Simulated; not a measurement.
A plane-wave DFT run (scalar-relativistic PAW potentials unless the input names others): input and command.

```yaml
crystal:
  lattice:
    - [4.14671126, 0.0, 0.0]
    - [-2.07335563, 3.59115729, 0.0]
    - [0.0, 0.0, 5.01719794]
  atoms:
    - { symbol: Ba, position: [0.3333333333, 0.6666666667, 0.25] }
    - { symbol: Ba, position: [0.6666666667, 0.3333333333, 0.75] }
    - { symbol: Ag, position: [0.0, 0.0, 0.0] }
    - { symbol: Ag, position: [0.0, 0.0, 0.5] }
    - { symbol: Bi, position: [0.3333333333, 0.6666666667, 0.75] }
    - { symbol: Bi, position: [0.6666666667, 0.3333333333, 0.25] }
basis:
  ecutwfc: 420
kpoints:
  mp_grid: { grid: [9, 9, 6] }
hamiltonian:
  xc: pbe
scf:
  occupations: { method: gaussian, width: 0.1 }
  max_iter: 75
output:
  forces: true
  eigenvalues: true
  stress: true
relax:
  adjacent_minimum: "off"
  f_tol: 0.01
  max_steps: 30
  cell: { stress_tol: 0.1, fix: [volume] }
```

```bash
dft run input.yaml --threads 1 --pin off --max-ram 2560MiB --backend cpu --events-out ev --progress --plain --runs-dir out
```

Abridged log:
```
Basis set: ecut = 420 eV, 1439 PW (Γ), exchange–correlation on 60×60×72 points (8 copies of the dense FFT grid, shifted against one another)
Bands: 53, of which v1, the nominal top of the filled ones, is band 44 counted from 1 (43 counted from 0)
Symmetry: 24 space group operations
k-points: 48 of 486
SCF iter   1: F=—  HF=-51825.332832 eV  |F-HF|=—  |Δ(HF+E_count)|=         —  Δρ=3.76e-2  dr2=1.45e0  ethr=1.77e-3  ⟨swp⟩=10.8  Hψ=13881  notcnv=0  defer=12
SCF iter   2: F=—  HF=-51824.981761 eV  |F-HF|=—  |Δ(HF+E_count)|=   3.51e-1  Δρ=1.81e-2  dr2=3.38e-1  ethr=1.64e-3  ⟨swp⟩=3.0  Hψ=4435  notcnv=0  defer=155
SCF iter   3: F=—  HF=-51824.866306 eV  |F-HF|=—  |Δ(HF+E_count)|=   1.15e-1  Δρ=6.28e-3  dr2=4.35e-2  ethr=3.85e-4  ⟨swp⟩=2.9  Hψ=4361  notcnv=0  defer=155
SCF iter   4: F=—  HF=-51824.849014 eV  |F-HF|=—  |Δ(HF+E_count)|=   1.73e-2  Δρ=1.28e-3  dr2=9.46e-4  ethr=4.94e-5  ⟨swp⟩=2.0  Hψ=4690  notcnv=0  defer=155
SCF iter   5: F=—  HF=-51824.848671 eV  |F-HF|=—  |Δ(HF+E_count)|=   3.43e-4  Δρ=2.35e-4  dr2=1.87e-5  ethr=1.08e-6  ⟨swp⟩=2.1  Hψ=4644  notcnv=0  defer=155
SCF iter   6: F=—  HF=-51824.848664 eV  |F-HF|=—  |Δ(HF+E_count)|=   6.37e-6  Δρ=2.92e-5  dr2=4.79e-7  ethr=2.12e-8  ⟨swp⟩=2.3  Hψ=4644  notcnv=0  defer=155
SCF iter   7: F=-51824.848664 eV  HF=-51824.848664 eV  |F-HF|=1.42e-8  |Δ(HF+E_count)|=   1.04e-7  Δρ=5.14e-6  dr2=2.17e-8  ethr=1.14e-10  ⟨swp⟩=15.4  Hψ=16369  notcnv=0
SCF 1 converged in 7 iterations: F = -51824.848664 eV  dr2 = 2.17e-8
relax step   1: F+E_penalty+E_count = -51824.84866429 eV  Δ(F+E_penalty+E_count) = +0.000e0 eV  max|allowed force component| = 5.243e-17 eV/Å  Δτ_max = 0.0000 Å  P = +323.678 GPa  Ω = 74.714 Å³  fix = [volume]  reactions: volume +323.678 GPa (7 SCF iters, dr2 threshold 1.00e-7 eV, accepted)
Basis set: ecut = 420 eV, 1427 PW (Γ), exchange–correlation on 60×60×72 points (8 copies of the dense FFT grid, shifted against one another)
Initial density: handed on by an earlier stage of this run
Initial wavefunctions: those handed on with the density
SCF iter   1: F=—  HF=-51824.841752 eV  |F-HF|=—  |Δ(HF+E_count)|=         —  Δρ=1.41e-3  dr2=1.44e-3  ethr=1.67e-6  ⟨swp⟩=3.5  Hψ=14335  notcnv=0
   ...
SCF iter   6: F=—  HF=-51824.853279 eV  |F-HF|=—  |Δ(HF+E_count)|=   4.21e-9  Δρ=1.72e-6  dr2=1.87e-9  ethr=1.44e-11  ⟨swp⟩=2.1  Hψ=4667  notcnv=0
SCF iter   7: F=-51824.853279 eV  HF=-51824.853279 eV  |F-HF|=2.91e-11  |Δ(HF+E_count)|=  4.29e-10  Δρ=2.55e-7  dr2=4.77e-11  ethr=1.00e-12  ⟨swp⟩=5.8  Hψ=13778  notcnv=0
SCF 3 converged in 7 iterations: F = -51824.853279 eV  dr2 = 4.77e-11
relax step   3: F+E_penalty+E_count = -51824.85327862 eV  Δ(F+E_penalty+E_count) = -4.614e-3 eV  max|allowed force component| = 5.705e-17 eV/Å  Δτ_max = 0.0000 Å  P = +323.385 GPa  Ω = 74.714 Å³  energy of the carried Pulay correction = -1.946e-5 eV  fix = [volume]  reactions: volume +323.385 GPa (7 SCF iters, accepted)
SCF iter   1: F=—  HF=-51824.853284 eV  |F-HF|=—  |Δ(HF+E_count)|=         —  Δρ=1.47e-5  dr2=1.67e-7  ethr=2.12e-10  ⟨swp⟩=3.0  Hψ=13446  notcnv=0
SCF iter   2: F=—  HF=-51824.853283 eV  |F-HF|=—  |Δ(HF+E_count)|=   1.40e-6  Δρ=9.35e-6  dr2=7.29e-8  ethr=1.90e-10  ⟨swp⟩=2.0  Hψ=3595  notcnv=0
SCF iter   3: F=-51824.853283 eV  HF=-51824.853283 eV  |F-HF|=8.73e-11  |Δ(HF+E_count)|=   2.37e-8  Δρ=1.09e-6  dr2=4.98e-10  ethr=3.77e-11  ⟨swp⟩=5.9  Hψ=11533  notcnv=0
SCF 4 converged in 3 iterations: F = -51824.853283 eV  dr2 = 4.98e-10
relax step   4: F+E_penalty+E_count = -51824.85328277 eV  Δ(F+E_penalty+E_count) = -4.157e-6 eV  max|allowed force component| = 1.002e-16 eV/Å  Δτ_max = 0.0000 Å  P = +323.393 GPa  Ω = 74.714 Å³  energy of the carried Pulay correction = -1.894e-5 eV  fix = [volume]  reactions: volume +323.393 GPa (3 SCF iters, dr2 threshold 3.32e-8 eV, accepted)
Initial wavefunctions: pseudopotential atomic-orbital guess (no wavefunctions were taken with the density)
SCF iter   1: F=—  HF=-51824.853301 eV  |F-HF|=—  |Δ(HF+E_count)|=         —  Δρ=1.30e-5  dr2=1.95e-8  ethr=8.18e-8  ⟨swp⟩=4.7  Hψ=23170  notcnv=0
SCF iter   2: F=—  HF=-51824.853308 eV  |F-HF|=—  |Δ(HF+E_count)|=   7.09e-6  Δρ=6.78e-6  dr2=5.49e-9  ethr=2.21e-11  ⟨swp⟩=4.1  Hψ=8154  notcnv=0
SCF iter   3: F=-51824.853308 eV  HF=-51824.853308 eV  |F-HF|=0.00e0  |Δ(HF+E_count)|=   7.33e-9  Δρ=8.93e-7  dr2=2.06e-10  ethr=1.00e-12  ⟨swp⟩=7.8  Hψ=15645  notcnv=0
SCF 5 converged in 3 iterations: F = -51824.853308 eV  dr2 = 2.06e-10
SCF converged after 3 iterations
Free energy (F): -51824.853308 eV
Harris-Foulkes:  -51824.853308 eV  (|F-HF|=0.00e0)
Internal energy: -51824.845925 eV  (E = F + TS)
E sigma→0 (E₀):  -51824.849616 eV
Entropy (-TS):   -0.007383 eV (-1.231 meV/atom)
Fermi energy:    32.289864 eV
--- Forces (eV/Å), atoms counted from 1 ---
  atom   1  Ba     0.00000000     0.00000000     0.00000000
  atom   2  Ba     0.00000000     0.00000000     0.00000000
  atom   3  Ag     0.00000000     0.00000000     0.00000000
  atom   4  Ag     0.00000000     0.00000000     0.00000000
  atom   5  Bi     0.00000000     0.00000000     0.00000000
  atom   6  Bi     0.00000000     0.00000000     0.00000000
--- Stress (GPa, compression-positive) ---
      323.390720       0.000000       0.000000
        0.000000     323.390720       0.000000
        0.000000       0.000000     323.394906
  P = ⅓ Tr σ = 323.3921 GPa (3233.921 kbar)
--- Relaxed structure (4 steps of the walk, 3 accepted, 1 SCFs on fresh bases) ---
  F+E_penalty+E_count = -51824.85330793 eV   max|allowed force component| = 8.172e-17 eV/Å   (the final SCF, on the basis selected at the relaxed cell)
  cell:  # Å, volume = 74.7136 Å³
    - [4.15334858, 0.0, 0.0]
    - [-2.07667429, 3.59690538, 0.0]
    - [0.0, 0.0, 5.00117512]
  atoms:
    - { symbol: Ba, position: [0.33333333, 0.66666666, 0.25] }
    - { symbol: Ba, position: [0.66666666, 0.33333333, 0.75000000] }
    - { symbol: Ag, position: [0.0, 0.0, 0.0] }
    - { symbol: Ag, position: [0.0, 0.0, 0.5] }
    - { symbol: Bi, position: [0.33333333, 0.66666666, 0.75000000] }
    - { symbol: Bi, position: [0.66666666, 0.33333333, 0.25] }
```

The run was meant for a cell not far from equilibrium. What should be changed?

The fault is a lattice far too small (lattice vectors times 0.700). Setting it back cures it. The run converged all the same, with an energy at zero smearing 8.4 eV/atom above the reference's, pressure 323.39 GPa, largest force 0.000 eV/Å, no gap on the mesh, so convergence alone doesn't show that an input is right. A reference run of the cell with lattice vectors 5.9239 0.0000 0.0000; -2.9619 5.1302 0.0000; 0.0000 0.0000 7.1674 Å and the atoms in their places converged, and the end of its own relaxation has pressure -1.50 GPa, largest force 0.000 eV/Å, no gap on the mesh (its cell was held, or driven to that pressure on purpose).

The run took 54 s on 1 thread of Arm Neoverse V2 (shared host), peak memory 0.46 GiB.